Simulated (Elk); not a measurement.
# KI (Fm-3m) in Elk: further runs, part 2 of 2

Elk 11.2.3 (patched build). The steps go on from the part before.

## 3. Bands dos, PBE

elk.in reads:

```
tasks
  0
  21
  10

xctype
  20

rgkmax
  10.0

gmaxvr
  20.0

lmaxapw
  10

lmaxo
  8

nrmtscf
  1.5

nxlo
  2

lorbcnd
  .true.

nempty
  8

epspot
  1e-06

epsengy
  1e-05

maxscl
  120

stype
  3

swidth
  0.001837466

solscf
  1.5

wplot
  200 100 1
  -0.6 0.5

plot1d
  10 80
  0.0 0.0 0.0
  0.5 0.0 0.5
  0.5 0.25 0.75
  0.375 0.375 0.75
  0.0 0.0 0.0
  0.5 0.5 0.5
  0.625 0.25 0.625
  0.5 0.25 0.75
  0.5 0.5 0.5
  0.375 0.375 0.75

sppath
  './'

avec
  0.00000000000 6.67597720992 6.67597720992
  6.67597720992 0.00000000000 6.67597720992
  6.67597720992 6.67597720992 0.00000000000

atoms
  2
  'I.in'
  1
  0.5000000000 0.5000000000 0.5000000000   0.000 0.000 0.000
  'K.in'
  1
  0.0000000000 0.0000000000 0.0000000000   0.000 0.000 0.000

ngridk
  5 5 5
```

I.in reads:

```
 'I'                                        : spsymb
 'iodine'                                   : spname
  -53.0000                                  : spzn
   231332.6972                              : spmass
  0.274721E-06    2.6000    38.8784    600    : rminsp, rmt, rmaxsp, nrmt
  17                                        : nstsp
   1   0   1   2.00000  T                   : nsp, lsp, ksp, occsp, spcore
   2   0   1   2.00000  T
   2   1   1   2.00000  T
   2   1   2   4.00000  T
   3   0   1   2.00000  T
   3   1   1   2.00000  T
   3   1   2   4.00000  T
   3   2   2   4.00000  T
   3   2   3   6.00000  T
   4   0   1   2.00000  T
   4   1   1   2.00000  T
   4   1   2   4.00000  T
   4   2   2   4.00000  F
   4   2   3   6.00000  F
   5   0   1   2.00000  F
   5   1   1   2.00000  F
   5   1   2   3.00000  F
   1                                        : apword
    0.1500   0  F                           : apwe0, apwdm, apwve
   0                                        : nlx
   5                                        : nlorb
   0   2                                    : lorbl, lorbord
    0.1500   0  F                           : lorbe0, lorbdm, lorbve
    0.1500   1  F
   1   2                                    : lorbl, lorbord
    0.1500   0  F                           : lorbe0, lorbdm, lorbve
    0.1500   1  F
   2   2                                    : lorbl, lorbord
    0.1500   0  F                           : lorbe0, lorbdm, lorbve
    0.1500   1  F
   2   2                                    : lorbl, lorbord
    0.1500   0  F                           : lorbe0, lorbdm, lorbve
   -1.8184   0  T
   0   2                                    : lorbl, lorbord
    0.1500   0  F                           : lorbe0, lorbdm, lorbve
   -0.6456   0  T
```

K.in reads:

```
 'K'                                        : spsymb
 'potassium'                                : spname
  -19.0000                                  : spzn
   71271.84090                              : spmass
  0.458831E-06    2.4000    60.4167    500    : rminsp, rmt, rmaxsp, nrmt
   8                                        : nstsp
   1   0   1   2.00000  T                   : nsp, lsp, ksp, occsp, spcore
   2   0   1   2.00000  T
   2   1   1   2.00000  T
   2   1   2   4.00000  T
   3   0   1   2.00000  F
   3   1   1   2.00000  F
   3   1   2   4.00000  F
   4   0   1   1.00000  F
   1                                        : apword
    0.1500   0  F                           : apwe0, apwdm, apwve
   0                                        : nlx
  5    : nlorb
   0   2                                    : lorbl, lorbord
    0.1500   0  F                           : lorbe0, lorbdm, lorbve
    0.1500   1  F
   1   2                                    : lorbl, lorbord
    0.1500   0  F                           : lorbe0, lorbdm, lorbve
    0.1500   1  F
   0   2                                    : lorbl, lorbord
    0.1500   0  F                           : lorbe0, lorbdm, lorbve
   -1.2928   0  T
   1   2                                    : lorbl, lorbord
    0.1500   0  F                           : lorbe0, lorbdm, lorbve
   -0.6889   0  T
   2   2
    0.3000   0  F
    0.3000   1  F
```

Potentials or basis: APW+lo converged.

Launch:

```bash
$ OMP_NUM_THREADS=2 elk
```

INFO.OUT:

```text
┌─────────────────────────┐
│ Elk code version 11.2.3 │
└─────────────────────────┘

All units are atomic (Hartree, Bohr, etc.)

┌─────────────────────────────────────────────────┐
│ Ground-state run starting from atomic densities │
└─────────────────────────────────────────────────┘

Lattice vectors :
   0.000000000       6.675977210       6.675977210
   6.675977210       0.000000000       6.675977210
   6.675977210       6.675977210       0.000000000

Reciprocal lattice vectors :
 -0.4705816924      0.4705816924      0.4705816924
  0.4705816924     -0.4705816924      0.4705816924
  0.4705816924      0.4705816924     -0.4705816924

Unit cell volume      :    595.0788732
Brillouin zone volume :   0.4168358593

Muffin-tin inner radius fraction :   0.1000000000E-01

Nuclei treated as point charges

Species : 1 (I)
 parameters loaded from : I.in
 name : iodine
 nuclear charge    :   -53.00000000
 electronic charge :    53.00000000
 atomic mass :    231332.6972
 muffin-tin radius :    2.600000000
 number of radial points in muffin-tin :    897
 inner part over the whole radius :   0.9918220294E-02
 number on inner part of muffin-tin    :    646
 approximate nuclear radius :   0.9002358621E-04
 number of mesh points to nuclear radius :    338
 atomic positions (lattice), magnetic fields (Cartesian) :
  1 :   0.00000000  0.00000000  0.00000000    0.00000000  0.00000000  0.00000000

[... 182 lines left out ...]
 core electron kinetic       :      7554.1974969930
 Coulomb                     :     -15173.410091714
 Coulomb potential           :     -12105.989560634
 nuclear-nuclear             :     -626.45266299611
 electron-nuclear            :     -16995.042934471
 Madelung                    :     -9120.4153113968
 xc potential                :     -276.19828766728
 exchange                    :     -208.17717063032
 correlation                 :     -3.6202948235979
 electron entropic           :    -0.41882642598646E-11
 total energy                :     -7605.7429250096
[... 9 lines left out ...]
Charges :
 core                        :    46.00000000
 valence                     :    26.00000000
 interstitial                :    3.483733154
 muffin-tins (core leakage)
  species : 1 (I)
   atom 1                    :    50.93142233     (  0.2231640045E-03)
  species : 2 (K)
   atom 1                    :    17.58484452     ( -0.6280119678E-06)
 total in muffin-tins        :    68.51626685
 total calculated charge     :    71.99977526
 total charge                :    72.00000000
 error                       :   0.2247433201E-03

RMS change in Kohn-Sham potential (target) :   0.5176007083E-08 (  0.1000000000E-05)
Absolute change in total energy (target)   :   0.4956001249E-05 (  0.1000000000E-04)

Convergence targets achieved

┌──────────────────┐
│ Loop number : 17 │
└──────────────────┘

Energies :
 Fermi                       :     0.55801993762346E-01
 sum of occupied eigenvalues :     -4602.7232162200
 electron kinetic            :      7779.4646320663
 core electron kinetic       :      7554.1974969405
 Coulomb                     :     -15173.410091703
 Coulomb potential           :     -12105.989560639
 nuclear-nuclear             :     -626.45266299611
 electron-nuclear            :     -16995.042934444
 Madelung                    :     -9120.4153113831
 xc potential                :     -276.19828764693
 exchange                    :     -208.17717062949
 correlation                 :     -3.6202948235743
 electron entropic           :    -0.41882642598646E-11
 total energy                :     -7605.7429250896
[... 9 lines left out ...]
Charges :
 core                        :    46.00000000
 valence                     :    26.00000000
 interstitial                :    3.483733154
 muffin-tins (core leakage)
  species : 1 (I)
   atom 1                    :    50.93142233     (  0.2231640061E-03)
  species : 2 (K)
   atom 1                    :    17.58484452     ( -0.6280110245E-06)
 total in muffin-tins        :    68.51626685
 total calculated charge     :    71.99977526
 total charge                :    72.00000000
 error                       :   0.2247433221E-03

┌──────────────────────────────┐
│ Self-consistent loop stopped │
└──────────────────────────────┘

Warning : core states of species 1 leak from the muffin-tin :   0.2231640061E-03

Wrote STATE.OUT
```

stdout:

```text
┌─────────────────────────────────┐
│ Elk code version 11.2.3 started │
└─────────────────────────────────┘

Info(readinput): the functional depends on the density's gradient
 twice the muffin-tin radial points are taken where nrmtscf is not given

┌──────────────────┐
│ Current task : 0 │
└──────────────────┘

Info(findsymcrys): atomic basis shift (lattice) :
  0.5000000000      0.5000000000      0.5000000000
See GEOMETRY.OUT for new atomic positions

┌───────────────────┐
│ Current task : 21 │
└───────────────────┘

Info(bandstr):
 Band structure plot written to BAND_Sss_Aaaaa.OUT
 for all species and atoms

 Columns in the file are :
  distance, eigenvalue, total atomic character, l character (l = 0...3)

 Fermi energy is at zero in plot

 Vertex location lines written to BANDLINES.OUT

┌───────────────────┐
│ Current task : 10 │
└───────────────────┘

Info(writedos):
 Total density of states written to TDOS.OUT

 Partial density of states written to PDOS_Sss_Aaaaa.OUT
 for all species and atoms

 Spin-quantisation axis :    0.000000000       0.000000000       1.000000000

 Eigenvalues of a random matrix symmetrised with the site
 symmetries in the Yₗₘ basis written to ELMIREP.OUT for all
 species and atoms. Degenerate eigenvalues correspond to
 irreducible representations of each site symmetry group

 Interstitial density of states written to IDOS.OUT

 Fermi energy is at zero in plots

 DOS units are states/Hartree/unit cell

┌──────────────────┐
│ Elk code stopped │
└──────────────────┘
```

Run time: 50 s. Hardware: 2 threads of Arm Neoverse V1, shared host; peak memory 0.29 GiB.

The run converged, but some of its settings lie outside the range that counts as converged, so its numbers aren't taken as properties of the crystal.

Results:

```yaml
Free_energy: -206962.8084 eV
Band_gap_on_the_k_mesh: 4.23 eV, direct
Band_gap_along_the_path: 4.23 eV, direct
```

Caveat: spin-orbit coupling is left out, which moves the levels of the heavy elements; some core charge leaks from the spheres.

## 4. Bands dos, PBE

Edit elk.in of step 3 so:

```diff
@@ -48,3 +48,3 @@
 solscf
-  1.5
+  3
```

I.in is that of step 3.

K.in is that of step 3.

Potentials or basis: APW+lo converged.

Launch:

```bash
$ OMP_NUM_THREADS=2 elk
```

INFO.OUT:

```text
┌─────────────────────────┐
│ Elk code version 11.2.3 │
└─────────────────────────┘

All units are atomic (Hartree, Bohr, etc.)

┌─────────────────────────────────────────────────┐
│ Ground-state run starting from atomic densities │
└─────────────────────────────────────────────────┘

Lattice vectors :
   0.000000000       6.675977210       6.675977210
   6.675977210       0.000000000       6.675977210
   6.675977210       6.675977210       0.000000000

Reciprocal lattice vectors :
 -0.4705816924      0.4705816924      0.4705816924
  0.4705816924     -0.4705816924      0.4705816924
  0.4705816924      0.4705816924     -0.4705816924

Unit cell volume      :    595.0788732
Brillouin zone volume :   0.4168358593

Muffin-tin inner radius fraction :   0.1000000000E-01

Nuclei treated as point charges

Species : 1 (I)
 parameters loaded from : I.in
 name : iodine
[... 226 lines left out ...]
 error                       :   0.2420609911E-03

RMS change in Kohn-Sham potential (target) :   0.5892023141E-08 (  0.1000000000E-05)
Absolute change in total energy (target)   :   0.5805231922E-05 (  0.1000000000E-04)

Convergence targets achieved

┌──────────────────┐
│ Loop number : 17 │
└──────────────────┘

Energies :
 Fermi                       :     0.56436317837885E-01
 sum of occupied eigenvalues :     -4554.4123030993
 electron kinetic            :      7579.8597466608
 core electron kinetic       :      7354.3765212659
 Coulomb                     :     -14910.806370193
 Coulomb potential           :     -11860.451263202
 nuclear-nuclear             :     -626.45266299611
 electron-nuclear            :     -16715.384617702
 Madelung                    :     -8980.5807385923
 xc potential                :     -273.82078655804
 exchange                    :     -206.31332962282
 correlation                 :     -3.6237202117812
 electron entropic           :    -0.41850906472593E-11
 total energy                :     -7540.8836733672
[... 9 lines left out ...]
Charges :
 core                        :    46.00000000
 valence                     :    26.00000000
 interstitial                :    3.519790456
 muffin-tins (core leakage)
  species : 1 (I)
   atom 1                    :    50.89567664     (  0.2404121278E-03)
  species : 2 (K)
   atom 1                    :    17.58453290     ( -0.6272747388E-06)
 total in muffin-tins        :    68.48020954
 total calculated charge     :    71.99975794
 total charge                :    72.00000000
 error                       :   0.2420609924E-03

┌──────────────────────────────┐
│ Self-consistent loop stopped │
└──────────────────────────────┘

Warning : core states of species 1 leak from the muffin-tin :   0.2404121278E-03

Wrote STATE.OUT
```

BANDLINES.OUT:

```text
0.000000000      -2.863636815
   0.000000000       1.849277394

  0.4705816924      -2.863636815
  0.4705816924       1.849277394

  0.7058725385      -2.863636815
  0.7058725385       1.849277394

  0.8722482914      -2.863636815
  0.8722482914       1.849277394

   1.371375550      -2.863636815
   1.371375550       1.849277394

   1.778911250      -2.863636815
   1.778911250       1.849277394

   2.067082507      -2.863636815
   2.067082507       1.849277394

   2.233458260      -2.863636815
   2.233458260       1.849277394

   2.566209766      -2.863636815
   2.566209766       1.849277394

   2.854381023      -2.863636815
   2.854381023       1.849277394
```

Wall time 49 s (2 threads of Arm Neoverse V1, shared host); peak memory 0.29 GiB.

The run converged, but some of its settings lie outside the range that counts as converged, so its numbers aren't taken as properties of the crystal.

Results:

```
Free energy             : -205197.8983 eV
Band gap on the k mesh  : 4.39 eV, direct
Band gap along the path : 4.39 eV, direct
```

Caveat: spin-orbit coupling is left out, which moves the levels of the heavy elements; some core charge leaks from the spheres.

## 5. Bands dos, PBE

Edit elk.in of step 4 so:

```diff
@@ -48,3 +48,3 @@
 solscf
-  3
+  100
```

I.in is that of step 4.

K.in is that of step 4.

Potentials or basis: APW+lo converged.

Launch:

```bash
$ OMP_NUM_THREADS=2 elk
```

INFO.OUT:

```text
┌─────────────────────────┐
│ Elk code version 11.2.3 │
└─────────────────────────┘

All units are atomic (Hartree, Bohr, etc.)

┌─────────────────────────────────────────────────┐
│ Ground-state run starting from atomic densities │
└─────────────────────────────────────────────────┘

Lattice vectors :
   0.000000000       6.675977210       6.675977210
   6.675977210       0.000000000       6.675977210
   6.675977210       6.675977210       0.000000000

Reciprocal lattice vectors :
 -0.4705816924      0.4705816924      0.4705816924
  0.4705816924     -0.4705816924      0.4705816924
  0.4705816924      0.4705816924     -0.4705816924

Unit cell volume      :    595.0788732
Brillouin zone volume :   0.4168358593

Muffin-tin inner radius fraction :   0.1000000000E-01

Nuclei treated as point charges

Species : 1 (I)
 parameters loaded from : I.in
 name : iodine
 nuclear charge    :   -53.00000000
 electronic charge :    53.00000000
 atomic mass :    231332.6972
 muffin-tin radius :    2.600000000
 number of radial points in muffin-tin :    897
 inner part over the whole radius :   0.9918220294E-02
 number on inner part of muffin-tin    :    646
 approximate nuclear radius :   0.9002358621E-04
 number of mesh points to nuclear radius :    338
 atomic positions (lattice), magnetic fields (Cartesian) :
  1 :   0.00000000  0.00000000  0.00000000    0.00000000  0.00000000  0.00000000

[... 182 lines left out ...]
 core electron kinetic       :      7291.2820626197
 Coulomb                     :     -14827.451471475
 Coulomb potential           :     -11782.644535370
 nuclear-nuclear             :     -626.45266299611
 electron-nuclear            :     -16626.485373353
 Madelung                    :     -8936.1292037903
 xc potential                :     -273.05759120073
 exchange                    :     -205.71538751596
 correlation                 :     -3.6248177061048
 electron entropic           :    -0.41839532894221E-11
 total energy                :     -7519.9586625853
[... 9 lines left out ...]
Charges :
 core                        :    46.00000000
 valence                     :    26.00000000
 interstitial                :    3.531935732
 muffin-tins (core leakage)
  species : 1 (I)
   atom 1                    :    50.88362836     (  0.2467549538E-03)
  species : 2 (K)
   atom 1                    :    17.58443591     ( -0.6270212030E-06)
 total in muffin-tins        :    68.46806427
 total calculated charge     :    71.99975157
 total charge                :    72.00000000
 error                       :   0.2484266534E-03

RMS change in Kohn-Sham potential (target) :   0.6680710090E-06 (  0.1000000000E-05)
Absolute change in total energy (target)   :   0.9529118870E-05 (  0.1000000000E-04)

Convergence targets achieved

┌──────────────────┐
│ Loop number : 18 │
└──────────────────┘

Energies :
 Fermi                       :     0.56662532062648E-01
 sum of occupied eigenvalues :     -4538.8691106601
 electron kinetic            :      7516.8330145933
 core electron kinetic       :      7291.2820628686
 Coulomb                     :     -14827.451471597
 Coulomb potential           :     -11782.644535302
 nuclear-nuclear             :     -626.45266299611
 electron-nuclear            :     -16626.485373528
 Madelung                    :     -8936.1292039464
 xc potential                :     -273.05758995168
 exchange                    :     -205.71538751796
 correlation                 :     -3.6248177060190
 electron entropic           :    -0.41839532894221E-11
 total energy                :     -7519.9586622280
[... 9 lines left out ...]
Charges :
 core                        :    46.00000000
 valence                     :    26.00000000
 interstitial                :    3.531935733
 muffin-tins (core leakage)
  species : 1 (I)
   atom 1                    :    50.88362836     (  0.2467549546E-03)
  species : 2 (K)
   atom 1                    :    17.58443591     ( -0.6270209276E-06)
 total in muffin-tins        :    68.46806427
 total calculated charge     :    71.99975157
 total charge                :    72.00000000
 error                       :   0.2484266542E-03

┌──────────────────────────────┐
│ Self-consistent loop stopped │
└──────────────────────────────┘

Warning : core states of species 1 leak from the muffin-tin :   0.2467549546E-03

Wrote STATE.OUT
```

It took 52 s on 2 threads of Arm Neoverse V1, shared host; peak memory 0.29 GiB.

These settings aren't checked as converged: the numbers below hold their error.

Results:

| Quantity | Value |
| --- | --- |
| Free energy | -204628.4997 eV |
| Band gap on the k mesh | 4.44 eV, direct |
| Band gap along the path | 4.44 eV, direct |

Caveat: spin-orbit coupling is left out, which moves the levels of the heavy elements; some core charge leaks from the spheres.

## 6. Against experiment

Step 2. A measured gap of KI is 6.32 eV (a printed reference work, monograph); the calculated 3.97 eV misses it by -2.35 eV. Spin-orbit coupling on I is left out. The value is that of PBE, without temperature or zero-point motion. Semilocal functionals fall short of measured gaps as a rule.
